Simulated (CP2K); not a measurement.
# HgTe (P1) in CP2K: convergence with eps eigval

Aim: find how far eps eigval must go before the results for HgTe settle, at PBE. This setting moves, with any that are tied to it; all else stays.

Everything below comes from runs of CP2K 2026.2. Logs are shortened: lines on timing, memory, paths and dates and some standing lists are left out, and cuts for length are marked.

## 1. The cell of the first run

The typed cell holds 2 atoms: a = 4.581 Å, b = 4.581 Å, c = 4.581 Å, α = 96.66°, β = 96.66°, γ = 140.19°.

The cell comes from a database or a generator and needn't be the stable form of this composition.

The cell isn't the ideal one: atoms moved at random, drawn with an rms of 0.02 Å.

## 2. With eps eigval 1.0E-2

The input, hgte_converge.inp:

```
&GLOBAL
  PROJECT hgte_converge
  RUN_TYPE ENERGY_FORCE
  PRINT_LEVEL LOW
&END GLOBAL
&FORCE_EVAL
  METHOD QS
  STRESS_TENSOR ANALYTICAL
  &DFT
    BASIS_SET_FILE_NAME BASIS_MOLOPT_UZH
    POTENTIAL_FILE_NAME POTENTIAL_UZH
    &MGRID
      CUTOFF 450
      REL_CUTOFF 60
      NGRIDS 5
    &END MGRID
    &QS
      METHOD GPW
      EPS_DEFAULT 1.0E-9
    &END QS
    &KPOINTS
      SCHEME MONKHORST-PACK 7 7 5
      GAMMA_CENTERED T
      SYMMETRY T
      SYMMETRY_BACKEND SPGLIB
    &END KPOINTS
    &SCF
      SCF_GUESS ATOMIC
      EPS_SCF 1.0E-6
      MAX_SCF 100
      ADDED_MOS 10
      CHOLESKY OFF
      EPS_EIGVAL 1.0E-2
      &DIAGONALIZATION ON
        ALGORITHM STANDARD
      &END DIAGONALIZATION
      &MIXING ON
        METHOD BROYDEN_MIXING
        ALPHA 0.4
        BETA 1.5
        NBUFFER 8
      &END MIXING
      &SMEAR ON
        METHOD FERMI_DIRAC
        ELECTRONIC_TEMPERATURE [K] 580.226
      &END SMEAR
    &END SCF
    &XC
      &XC_FUNCTIONAL
        &GGA_X_PBE
        &END GGA_X_PBE
        &GGA_C_PBE
        &END GGA_C_PBE
      &END XC_FUNCTIONAL
    &END XC
    &PRINT
      &KPOINTS ON
      &END KPOINTS
      &MULLIKEN ON
      &END MULLIKEN
      &MO ON
        ENERGIES T
        OCCUPATION_NUMBERS T
        &EACH
          QS_SCF 0
        &END EACH
        ADD_LAST NUMERIC
      &END MO
    &END PRINT
  &END DFT
  &SUBSYS
    &CELL
      A 4.5807373659 0.0000000000 0.0000000000
      B -3.5190045688 2.9325350228 0.0000000000
      C -0.5308663985 -1.4662675114 4.3071330682
      PERIODIC XYZ
    &END CELL
    &COORD
      SCALED
      Hg  0.7553630000 0.2567840000 0.5039120000
      Te  0.0034750000 0.0044890000 0.0015160000
    &END COORD
    &KIND Hg
      BASIS_SET DZVP-MOLOPT-PBE-GTH-q12
      POTENTIAL GTH-PBE-q12
    &END KIND
    &KIND Te
      BASIS_SET DZVP-MOLOPT-PBE-GTH-q6
      POTENTIAL GTH-PBE-q6
    &END KIND
    &PRINT
      &ATOMIC_COORDINATES ON
      &END ATOMIC_COORDINATES
      &CELL ON
      &END CELL
    &END PRINT
  &END SUBSYS
  &PRINT
    &FORCES ON
    &END FORCES
    &STRESS_TENSOR ON
    &END STRESS_TENSOR
  &END PRINT
&END FORCE_EVAL
```

Potentials or basis: POTENTIAL_UZH Hg GTH-PBE-q12, Te GTH-PBE-q6; DZVP-MOLOPT-PBE-GTH basis.

Command:

```console
$ OMP_NUM_THREADS=1 cp2k.psmp -i hgte_converge.inp -o hgte_converge.out
```

Run time: 21 s. Hardware: 1 thread of Arm Neoverse V2, shared host; peak memory 0.31 GiB.

Results:

* Free energy: -1340.5748 eV
* Pressure: 0.3 GPa
* Largest force: 0.023 eV/Å
* Band gap on the k mesh: none (metal or under the smearing width)
* Mulliken charges: Hg -0.28; Te +0.28 e

## 3. With eps eigval 1.0E-3

Changes to hgte_converge.inp since step 2:

```diff
@@ -32,3 +32,3 @@
       CHOLESKY OFF
-      EPS_EIGVAL 1.0E-2
+      EPS_EIGVAL 1.0E-3
       &DIAGONALIZATION ON
```

Potentials or basis: POTENTIAL_UZH Hg GTH-PBE-q12, Te GTH-PBE-q6; DZVP-MOLOPT-PBE-GTH basis.

Command:

```console
$ OMP_NUM_THREADS=1 cp2k.psmp -i hgte_converge.inp -o hgte_converge.out
```

Wall time 20 s (1 thread of Arm Neoverse V2, shared host); peak memory 0.31 GiB.

Results:

```
Free energy            : -1340.5948 eV
Pressure               : 0.4 GPa
Largest force          : 0.023 eV/Å
Band gap on the k mesh : none (metal or under the smearing width)
Mulliken charges       : Hg -0.26; Te +0.26 e
```

## 4. With eps eigval 1.0E-4

Changes to hgte_converge.inp since step 3:

```diff
@@ -32,3 +32,3 @@
       CHOLESKY OFF
-      EPS_EIGVAL 1.0E-3
+      EPS_EIGVAL 1.0E-4
       &DIAGONALIZATION ON
```

Command:

```console
$ OMP_NUM_THREADS=1 cp2k.psmp -i hgte_converge.inp -o hgte_converge.out
```

Run time: 20 s. Hardware: 1 thread of Arm Neoverse V2, shared host; peak memory 0.31 GiB.

Results:

```yaml
Free_energy: -1340.5951 eV
Pressure: 0.4 GPa
Largest_force: 0.023 eV/Å
Band_gap_on_the_k_mesh: none (metal or under the smearing width)
Mulliken_charges: Hg -0.26; Te +0.26 e
```

## 5. With eps eigval 1.0E-5

Changes to hgte_converge.inp since step 4:

```diff
@@ -32,3 +32,3 @@
       CHOLESKY OFF
-      EPS_EIGVAL 1.0E-4
+      EPS_EIGVAL 1.0E-5
       &DIAGONALIZATION ON
```

Command:

```console
$ OMP_NUM_THREADS=1 cp2k.psmp -i hgte_converge.inp -o hgte_converge.out
```

Run time: 20 s. Hardware: 1 thread of Arm Neoverse V2, shared host; peak memory 0.31 GiB.

It converged, with:

```yaml
Free_energy: -1340.5951 eV
Pressure: 0.4 GPa
Largest_force: 0.023 eV/Å
Band_gap_on_the_k_mesh: none (metal or under the smearing width)
Mulliken_charges: Hg -0.26; Te +0.26 e
```

## 6. With eps eigval 1.0E-6

Changes to hgte_converge.inp since step 5:

```diff
@@ -32,3 +32,3 @@
       CHOLESKY OFF
-      EPS_EIGVAL 1.0E-5
+      EPS_EIGVAL 1.0E-6
       &DIAGONALIZATION ON
```

Potentials or basis: POTENTIAL_UZH Hg GTH-PBE-q12, Te GTH-PBE-q6; DZVP-MOLOPT-PBE-GTH basis.

Command:

```console
$ OMP_NUM_THREADS=1 cp2k.psmp -i hgte_converge.inp -o hgte_converge.out
```

It took 20 s on 1 thread of Arm Neoverse V2, shared host; peak memory 0.31 GiB.

Results (log left out):

```yaml
Free_energy: -1340.5951 eV
Pressure: 0.4 GPa
Largest_force: 0.023 eV/Å
Band_gap_on_the_k_mesh: none (metal or under the smearing width)
Mulliken_charges: Hg -0.26; Te +0.26 e
```

## 7. With eps eigval 1.0E-8

Changes to hgte_converge.inp since step 6:

```diff
@@ -32,3 +32,3 @@
       CHOLESKY OFF
-      EPS_EIGVAL 1.0E-6
+      EPS_EIGVAL 1.0E-8
       &DIAGONALIZATION ON
```

Potentials or basis: POTENTIAL_UZH Hg GTH-PBE-q12, Te GTH-PBE-q6; DZVP-MOLOPT-PBE-GTH basis.

Command:

```console
$ OMP_NUM_THREADS=1 cp2k.psmp -i hgte_converge.inp -o hgte_converge.out
```

hgte_converge.out:

```text

 CP2K| version string:                                       CP2K version 2026.2
 CP2K| Input file name                                         hgte_converge.inp

 GLOBAL| Force Environment number                                              1
 GLOBAL| Basis set file name                                    BASIS_MOLOPT_UZH
 GLOBAL| Potential file name                                       POTENTIAL_UZH
 GLOBAL| MM Potential file name                                     MM_POTENTIAL
 GLOBAL| Coordinate file name                                      __STD_INPUT__
 GLOBAL| Method name                                                        CP2K
 GLOBAL| Project name                                              hgte_converge
 GLOBAL| Run type                                                   ENERGY_FORCE
 GLOBAL| FFT library                                                       FFTW3
[... 8 lines left out ...]
 GLOBAL| CPU model name                                                  UNKNOWN

 CELL| Volume [angstrom^3]:                                            57.858463
 CELL| Vector a [angstrom]:       4.581     0.000     0.000   |a| =     4.580737
 CELL| Vector b [angstrom]:      -3.519     2.933     0.000   |b| =     4.580737
 CELL| Vector c [angstrom]:      -0.531    -1.466     4.307   |c| =     4.580737
 CELL| Angle (b,c), alpha [degree]:                                    96.655021
 CELL| Angle (a,c), beta  [degree]:                                    96.655021
 CELL| Angle (a,b), gamma [degree]:                                   140.194129
 CELL| Numerically orthorhombic:                                              NO
 CELL| Periodicity                                                           XYZ

 CELL_REF| Volume [angstrom^3]:                                        57.858463
 CELL_REF| Vector a [angstrom     4.581     0.000     0.000   |a| =     4.580737
 CELL_REF| Vector b [angstrom    -3.519     2.933     0.000   |b| =     4.580737
 CELL_REF| Vector c [angstrom    -0.531    -1.466     4.307   |c| =     4.580737
 CELL_REF| Angle (b,c), alpha [degree]:                                96.655021
 CELL_REF| Angle (a,c), beta  [degree]:                                96.655021
 CELL_REF| Angle (a,b), gamma [degree]:                               140.194129
 CELL_REF| Numerically orthorhombic:                                          NO
 CELL_REF| Periodicity                                                       XYZ
[... 9 lines left out ...]
 TOTAL NUMBERS AND MAXIMUM NUMBERS

  Total number of            - Atomic kinds:                                   2
                             - Atoms:                                          2
                             - Shell sets:                                     2
                             - Shells:                                        12
                             - Primitive Cartesian functions:                 10
                             - Cartesian basis functions:                     44
                             - Spherical basis functions:                     38

  Maximum angular momentum of- Orbital basis functions:                        3
                             - Local part of the GTH pseudopotential:          0
                             - Non-local part of the GTH pseudopotential:      4

 MODULE QUICKSTEP: ATOMIC COORDINATES IN ANGSTROM

   Atom Kind Element         X             Y             Z       Z(eff)     Mass
[... 96 lines left out ...]
     1 NoMix/Diag. 0.40E+00    1.0     0.79214963       -49.3402659206 -4.93E+01
     2 Broy./Diag. 0.40E+00    1.2     0.01024852       -49.7790780741 -4.39E-01
     3 Broy./Diag. 0.40E+00    1.2     0.02462512       -49.4695661155  3.10E-01
     4 Broy./Diag. 0.40E+00    1.2     0.01561144       -49.2630479004  2.07E-01
     5 Broy./Diag. 0.40E+00    1.2     0.00374234       -49.2684968894 -5.45E-03
     6 Broy./Diag. 0.40E+00    1.2     0.00105958       -49.2673196176  1.18E-03
     7 Broy./Diag. 0.40E+00    1.2     0.00022860       -49.2652142393  2.11E-03
     8 Broy./Diag. 0.40E+00    1.2     0.00030919       -49.2654521418 -2.38E-04
     9 Broy./Diag. 0.40E+00    1.2     0.00005304       -49.2657412415 -2.89E-04
    10 Broy./Diag. 0.40E+00    1.2     0.00002295       -49.2659532409 -2.12E-04
    11 Broy./Diag. 0.40E+00    1.2     0.00000386       -49.2659719560 -1.87E-05
    12 Broy./Diag. 0.40E+00    1.2     0.00000140       -49.2659708549  1.10E-06
    13 Broy./Diag. 0.40E+00    1.2     0.00000232       -49.2659631443  7.71E-06
    14 Broy./Diag. 0.40E+00    1.2     0.00000034       -49.2659624733  6.71E-07

  *** SCF run converged in    14 steps ***

  Electronic density on regular grids:        -17.9999999945        0.0000000055
  Core density on regular grids:               17.9999999699       -0.0000000301
  Total charge density on r-space grids:       -0.0000000246
  Total charge density g-space grids:          -0.0000000246

  Overlap energy of the core charge distribution:               0.00000000001969
  Self energy of the core charge distribution:                -88.92489058408499
  Core Hamiltonian energy:                                     25.51996199683182
  Hartree energy:                                              21.89405416526607
  Exchange-correlation energy:                                 -7.75484133914540
  Electronic entropic energy:                                  -0.00024671207321
  Fermi energy:                                                 0.21775451634423

  Total energy:                                               -49.26596247331073
  Total energy (extrapolated to T->0):                        -49.26583911727413

 MO| EIGENVALUES AND OCCUPATION NUMBERS FOR K POINT 1
 MO|
 MO|  Index      Eigenvalue [a.u.]        Eigenvalue [eV]             Occupation
 MO|      1              -0.220894              -6.010845               2.000000
 MO|      2              -0.047897              -1.303332               2.000000
 MO|      3              -0.026722              -0.727141               2.000000
 MO|      4              -0.024976              -0.679620               2.000000
 MO|      5              -0.018177              -0.494627               2.000000
 MO|      6              -0.014340              -0.390222               2.000000
[... 341 lines left out ...]
 MO|     18               0.840068              22.859414               0.000000
 MO|     19               0.916689              24.944373               0.000000
 MO| Sum:                                                              19.917749
 MO| E(Fermi):            0.217755 a.u.          5.925402 eV

 [... the levels of further k-points ...]

 !-----------------------------------------------------------------------------!
                     Mulliken Population Analysis

 #  Atom  Element  Kind  Atomic population                           Net charge
       1     Hg       1         12.256898                             -0.256898
       2     Te       2          5.743102                              0.256898
 # Total charge                             18.000000                  0.000000

 !-----------------------------------------------------------------------------!

 ENERGY| Total FORCE_EVAL ( QS ) energy [hartree]            -49.265963776421088

 FORCES| Atomic forces [hartree/bohr]
 FORCES|   Atom     x               y               z               |f|
 FORCES|      1  1.13060063E-04 -4.82539429E-05 -4.20088757E-04   4.37704906E-04
 FORCES|      2 -1.12337412E-04  4.80368769E-05  4.18655342E-04   4.36118712E-04
 FORCES| Sum     7.22651072E-07 -2.17065987E-07 -1.43341579E-06
 FORCES| Total atomic force                                       1.61988365E-06

 STRESS| Analytical stress tensor [bar]
 STRESS|                        x                   y                   z
 STRESS|      x        7.64682134294E+03  -6.41101626764E+03   2.72649937318E+02
 STRESS|      y       -6.41101626764E+03  -7.58907937379E+03   5.68943113015E+02
 STRESS|      z        2.72649937318E+02   5.68943113015E+02   1.22856543863E+04
 STRESS| 1/3 Trace                                             4.11446545180E+03
 STRESS| Determinant                                          -1.22181954714E+12

 STRESS| Eigenvectors and eigenvalues of the analytical stress tensor [bar]
 STRESS|                        1                   2                   3
 STRESS| Eigenvalues  -9.94548602169E+03   9.98388038672E+03   1.23050019904E+04
 STRESS|      x           0.342644318886      0.938834253698      0.034425496630
 STRESS|      y           0.939040834977     -0.343360802216      0.017483413471
 STRESS|      z          -0.028234393578     -0.026336354800      0.999254329705
```

It took 20 s on 1 thread of Arm Neoverse V2, shared host; peak memory 0.31 GiB.

Results:

```
Free energy            : -1340.5951 eV
Pressure               : 0.4 GPa
Largest force          : 0.023 eV/Å
Band gap on the k mesh : none (metal or under the smearing width)
Mulliken charges       : Hg -0.26; Te +0.26 e
```

## 8. Summary

| eps eigval | energy less the tightest run, at zero smearing (meV/atom) | pressure (GPa) | SCF cycles | CPU time (s) | peak memory (GiB) |
| --- | --- | --- | --- | --- | --- |
| 1.0E-2 | 10.10 | 0.30 | 14 | 21 | 0.31 |
| 1.0E-3 | 0.14 | 0.41 | 14 | 20 | 0.31 |
| 1.0E-4 | 0.00 | 0.41 | 14 | 20 | 0.31 |
| 1.0E-5 | 0.00 | 0.41 | 14 | 20 | 0.31 |
| 1.0E-6 | 0.00 | 0.41 | 14 | 20 | 0.31 |
| 1.0E-8 | 0.00 | 0.41 | 14 | 20 | 0.31 |

Against the tightest run, the energy stays within 1 meV/atom from 1.0E-3 on; the pressure stays within 0.1 GPa from 1.0E-3 on. The tightest run that finished is the yardstick and may itself not be fully converged.

Caveats: the basis of atomic orbitals isn't converged, which shifts pressures, moduli and gaps.
